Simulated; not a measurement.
**Two inputs for Al2P3H3O9**

This input was run with an electronic-structure code:

```yaml
crystal:
  lattice:
    - [7.858, 0.0, 0.0]
    - [-3.929, 6.8052276229, 0.0]
    - [0.0, 0.0, 7.086]
  atoms:
    - { symbol: Al, position: [0.3333333333, 0.6666666667, 0.9452714243] }
    - { symbol: Al, position: [0.6666666667, 0.3333333333, 0.4452714243] }
    - { symbol: Al, position: [0.6666666667, 0.3333333333, 0.0547285757] }
    - { symbol: Al, position: [0.3333333333, 0.6666666667, 0.5547285757] }
    - { symbol: H, position: [0.174212871, 0.1544328227, 0.25] }
    - { symbol: H, position: [0.0197800483, 0.174212871, 0.75] }
    - { symbol: H, position: [0.8455671773, 0.0197800483, 0.25] }
    - { symbol: H, position: [0.825787129, 0.8455671773, 0.75] }
    - { symbol: H, position: [0.9802199517, 0.825787129, 0.25] }
    - { symbol: H, position: [0.1544328227, 0.9802199517, 0.75] }
    - { symbol: P, position: [0.0500318912, 0.6928280404, 0.25] }
    - { symbol: P, position: [0.3572038509, 0.0500318912, 0.75] }
    - { symbol: P, position: [0.3071719596, 0.3572038509, 0.25] }
    - { symbol: P, position: [0.9499681088, 0.3071719596, 0.75] }
    - { symbol: P, position: [0.6427961491, 0.9499681088, 0.25] }
    - { symbol: P, position: [0.6928280404, 0.6427961491, 0.75] }
    - { symbol: O, position: [0.1684036457, 0.7302368449, 0.0694563971] }
    - { symbol: O, position: [0.4381668008, 0.1684036457, 0.5694563971] }
    - { symbol: O, position: [0.2697631551, 0.4381668008, 0.0694563971] }
    - { symbol: O, position: [0.8315963543, 0.2697631551, 0.5694563971] }
    - { symbol: O, position: [0.5618331992, 0.8315963543, 0.0694563971] }
    - { symbol: O, position: [0.7302368449, 0.5618331992, 0.5694563971] }
    - { symbol: O, position: [0.8315963543, 0.2697631551, 0.9305436029] }
    - { symbol: O, position: [0.5618331992, 0.8315963543, 0.4305436029] }
    - { symbol: O, position: [0.7302368449, 0.5618331992, 0.9305436029] }
    - { symbol: O, position: [0.1684036457, 0.7302368449, 0.4305436029] }
    - { symbol: O, position: [0.4381668008, 0.1684036457, 0.9305436029] }
    - { symbol: O, position: [0.2697631551, 0.4381668008, 0.4305436029] }
    - { symbol: O, position: [0.8661343073, 0.4816944663, 0.25] }
    - { symbol: O, position: [0.384439841, 0.8661343073, 0.75] }
    - { symbol: O, position: [0.5183055337, 0.384439841, 0.25] }
    - { symbol: O, position: [0.1338656927, 0.5183055337, 0.75] }
    - { symbol: O, position: [0.615560159, 0.1338656927, 0.25] }
    - { symbol: O, position: [0.4816944663, 0.615560159, 0.75] }
kpoints:
  mp_grid: { grid: [4, 4, 3] }
scf:
  occupations: { method: fermi_dirac, width: 0.02 }
  mixing: { preconditioner: kerker_dos }
hamiltonian:
  xc: pbe
  pseudopotentials: { kind: paw }
output:
  forces: true
  stress: true
  populations: true
  efg:
    quadrupole_moments_barn: { Al: 0.1466, H: 0.00285783, O: -0.02558 }
    contact_densities: true
```

```sh
dft run input.yaml --threads 1 --pin off --max-ram 3072MiB --backend cpu --events-out ev --progress --plain --runs-dir out
```

It converged. Of its output the block on the nuclei alone is shown, without the SCF iterations, energies, forces and stress (one atom of each set):

```
--- PAW observables at the nuclei: V_zz in 10²¹ V/m², potentials from the cell's mean, atoms counted from 1 ---
  atom   1  Al V_zz =    +0.330611   η = 0.0000   by run symmetry: allowed   C_q = +1.1719 MHz
            electrostatic potential = -1224.983681 V   contact ρ = 10077.339245 e/Å³
  atom   5  H  V_zz =    +1.740903   η = 0.0057   by run symmetry: allowed   C_q = +0.1203 MHz
            electrostatic potential = -39.695635 V   contact ρ = 3.132379 e/Å³
  atom  11  P  V_zz =    -3.261032   η = 0.4372   by run symmetry: allowed
            electrostatic potential = -1488.163543 V   contact ρ = 16009.274912 e/Å³
  atom  17  O  V_zz =    +9.873519   η = 0.2413   by run symmetry: allowed   C_q = -6.1070 MHz
            electrostatic potential = -619.481756 V   contact ρ = 2155.183587 e/Å³
  atom  29  O  V_zz =    +9.833480   η = 0.5030   by run symmetry: allowed   C_q = -6.0822 MHz
            electrostatic potential = -619.035853 V   contact ρ = 2154.976790 e/Å³
```

Q: Can these gradients be trusted, and how do they compare with a run on standard settings?

A: They agree with the standard run. Against the standard input the change is `scf.mixing.preconditioner`: not typed → kerker_dos. A site carries the number of its first atom; V_zz in 10²¹ V/m².

```
site  atom  V_zz standard  η standard  V_zz here  η here
  Al     1           0.33        0.00       0.33    0.00
   H     5           1.74        0.01       1.74    0.01
   P    11          -3.26        0.44      -3.26    0.44
 O17    17           9.87        0.24       9.87    0.24
 O29    29           9.83        0.50       9.83    0.50
```

All printed values agree. Mixing, solver and start steer the path to self-consistency, not the state that is reached here.

On the reference run: The entry's hydrogen positions were far off; the other atoms hardly move on relaxation.

Of two timed runs behind this (inputs of 34 atoms), the shorter took 41 s of wall time and the longer 3.3 min, on one thread of Arm Neoverse V2. The hosts were shared, so the times are rough. The program was a development build.
